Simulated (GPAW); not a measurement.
Write an ASE script for GPAW 26.7.0 that does the following.

```
Task                : single point
Functional          : PBE
Potentials or basis : GPAW PAW data sets (gpaw-data 1.2.1)
Cutoff              : 600 eV
Basis               : pw
k mesh              : 9 × 9 × 9
Occupations         : fermi-dirac, width 0.05 eV
Spin                : collinear spin, ferromagnetic start
Starting moments    : [0.0, 1.0] μB
Maxiter             : 150
```

The structure of NiHg lies in POSCAR:

```
NiHg
1.0
    2.9839906166      0.0000000000      0.0000000000
    0.0000000000      2.9839906166      0.0000000000
    0.0000000000      0.0000000000      3.1400000000
Hg Ni
1 1
Direct
    0.0054630000     -0.0017620000      0.0209730000
    0.5069550000      0.4898170000      0.5054280000
```

The cell isn't the ideal one: atoms moved at random, drawn with an rms of 0.05 Å.

One way to write it, as run:

run.py

```python
from ase.dft.bandgap import bandgap
from ase.io import read, write
from ase.units import GPa
from gpaw import GPAW, PW

atoms = read('POSCAR')
atoms.set_initial_magnetic_moments([0.0, 1.0])

calc = GPAW(mode=PW(600),
            xc='PBE',
            kpts={'size': (9, 9, 9), 'gamma': True},
            occupations={'name': 'fermi-dirac', 'width': 0.05},
            nbands=25,
            convergence={'density': 1e-05, 'energy': 1e-05},
            maxiter=150,
            txt='gpaw.txt')
atoms.calc = calc
energy = atoms.get_potential_energy()
forces = atoms.get_forces()
stress = atoms.get_stress()
calc.write('gs.gpw')
write('result.traj', atoms)
print(f'Energy: {energy:.6f} eV')
print('Forces (eV/A):')
print(forces.round(4))
print('Stress (GPa):', (stress / GPa).round(3))
print('Moments:', calc.get_magnetic_moments().round(3))
print('Fermi level:', round(calc.get_fermi_level(), 4), 'eV')
print(f'Gap: {bandgap(calc)[0]:.4f} eV, direct: {bandgap(calc, direct=True)[0]:.4f} eV')
```

Potentials or basis: GPAW PAW data sets (gpaw-data 1.2.1), pw.

Command:

```bash
$ OMP_NUM_THREADS=1 python run.py
```

It gave:

```json
{
 "Pressure": "20.4 GPa",
 "Largest force": "0.492 eV/Å",
 "Band gap on the k mesh": "none (metal or under the smearing width)",
 "Net moment": "0.00 μB per cell"
}
```

Caveat: the stock nickel data set gives pressures a few GPa off other programs.

Wall time 7.6 min on 1 thread of Arm Neoverse V1, on a shared host, peak memory 0.5 GiB.
